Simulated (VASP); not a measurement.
Input of a VASP 6.6.1 run:

The input run.py:

```python
from ase.calculators.vasp import Vasp
from ase.dft.bandgap import bandgap
from ase.io import read

atoms = read('NaHF2.cif')
calc = Vasp(
    directory='calc',
    xc='pbe',
    pp='PBE',
    setups='recommended',
    pp_version='54',
    prec='Accurate',
    encut=520,
    ediff=1e-06,
    ismear=0,
    sigma=0.05,
    lreal=False,
    lasph=True,
    nelm=80,
    algo='Normal',
    isif=2,
    lwave=False,
    lcharg=False,
    kpts=[9, 9, 9],
    gamma=True,
)
atoms.calc = calc

print('energy (eV):', atoms.get_potential_energy())
print('free energy (eV):', atoms.get_potential_energy(force_consistent=True))
print('forces (eV/A):')
print(atoms.get_forces())
print('stress (eV/A^3, Voigt):', atoms.get_stress())
print('Fermi level (eV):', calc.get_fermi_level())
gap, top, bottom = bandgap(calc)
print('band gap (eV):', gap, 'from (spin, k, band)', top, 'to', bottom)
```

NaHF2.cif

```cif
data_NaHF2
_cell_length_a 5.00298275
_cell_length_b 5.00298275
_cell_length_c 5.00298275
_cell_angle_alpha 40.63143006
_cell_angle_beta 40.63143006
_cell_angle_gamma 40.63143006
_space_group_name_H-M_alt 'P1'
_space_group_name_Hall 'P 1'
_space_group_IT_number 1
loop_
_space_group_symop_operation_xyz
'x,y,z'
loop_
_atom_site_label
_atom_site_type_symbol
_atom_site_symmetry_multiplicity
_atom_site_Wyckoff_symbol
_atom_site_fract_x
_atom_site_fract_y
_atom_site_fract_z
_atom_site_occupancy
Na1 Na 1 a 0.0000000000 0.0000000000 0.0000000000 1
F1 F 1 a 0.5824000000 0.5824000000 0.5824000000 1
F2 F 1 a 0.4176000000 0.4176000000 0.4176000000 1
H1 H 1 a 0.5000000000 0.5000000000 0.5000000000 1
```

Potentials or basis: VASP PAW PBE potentials, release 54 (Na_pv, F, H).

Command:

```bash
$ python run.py
```

Question: Estimate the pressure.

Answer: 1.9 GPa.

Question: Predict the band gap on the k mesh.

Answer: 6.95 eV, indirect (least direct gap 7.10 eV).

Question: What does it give for the largest force?

Answer: 0.361 eV/Å.

Forces in eV/Å, atoms in the order of the input:
```
Na   0.000  0.000  0.000
F    0.331  0.122  0.077
F   -0.331 -0.122 -0.077
H    0.000  0.000  0.000
```

Caveat: an odd mesh through Γ misses points on the zone boundary, where band edges often lie.

Timing: the PBE single point behind this (4 atoms in its input) took 61 s of wall time on one MPI rank of AMD EPYC 9R45 (Zen 5). The host was shared, so the time is rough.
